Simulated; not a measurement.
Runs of the program on NiBi. Symmetry: P6_3/mmc, No. 194, hexagonal system. The conventional cell has a = 4.118 Å, b = 4.118 Å, c = 5.244 Å, α = 90.00°, β = 90.00°, γ = 120.00°. Bi (site symmetry -6m2) has 6 Ni at 2.71 Å as nearest neighbours. Around Ni (site symmetry -3m) lie 2 Ni at 2.62 Å and 6 Bi at 2.71 Å. The cell comes from a database or a generator and needn't be the stable form of this composition.

| level | cutoff (eV) | gap on the mesh (eV) | pressure (GPa) | moment (μB) | relaxed volume (Å³/atom) |
| --- | --- | --- | --- | --- | --- |
| PBE | 420 | none | 0.0 | 0.00 | 19.89 |
| PBEsol | 420 | none | 0.0 | 0.00 | 18.85 |
| RPBE | 420 | none | 0.0 | 0.00 | 20.50 |
| BLYP | 420 | none | 0.0 | 0.00 | 21.33 |
| revPBE | 420 | none | 0.0 | 0.00 | 20.32 |
| r2SCAN | 500 | none | 0.0 | 0.00 | (b) |
| LDA | 420 | none | 0.0 | 0.00 | (a) |

Alike in all rows: task relaxation of cell and atoms; potentials or basis built-in PAW; spin collinear, ferromagnetic start; cell relaxed; k mesh 8 × 8 × 5; smearing fermi-dirac 0.05 eV.

Q: Estimate the missing entries.

A: (a) 18.28; (b) 19.22.

Caveats: the plane-wave basis is chosen anew once the cell has moved, so the energies of steps on either side of that aren't comparable; spin-orbit coupling is left out, which moves the levels of the heavy elements; the starting moments weren't kept; the PAW data sets come from PBE, with cores solved anew for the run's functional, which leaves a small shift of forces and pressure (some runs); the magnetic or orbital state may not be the lowest (some runs).

A k mesh can miss the band edges, and the runs leave out spin-orbit coupling on Bi.

A gap of «none» marks a metal or a gap under the smearing width.

Wall time of the runs with 4 atoms in the input: LDA cell relaxation, 45 s; revPBE cell relaxation, 46 s; RPBE cell relaxation, 46 s; PBEsol cell relaxation, 48 s; PBE cell relaxation, 48 s; BLYP cell relaxation, 49 s; r2SCAN cell relaxation, 1.7 min. They ran on 2 threads of Arm Neoverse V1. Launch command: `dft run input.yaml --threads 2 --pin off --max-ram 5632MiB --backend cpu --events-out ev --progress --plain --runs-dir out`. The times give a sense of scale, and aren't a controlled comparison. The hosts were shared, and the program was a development build.
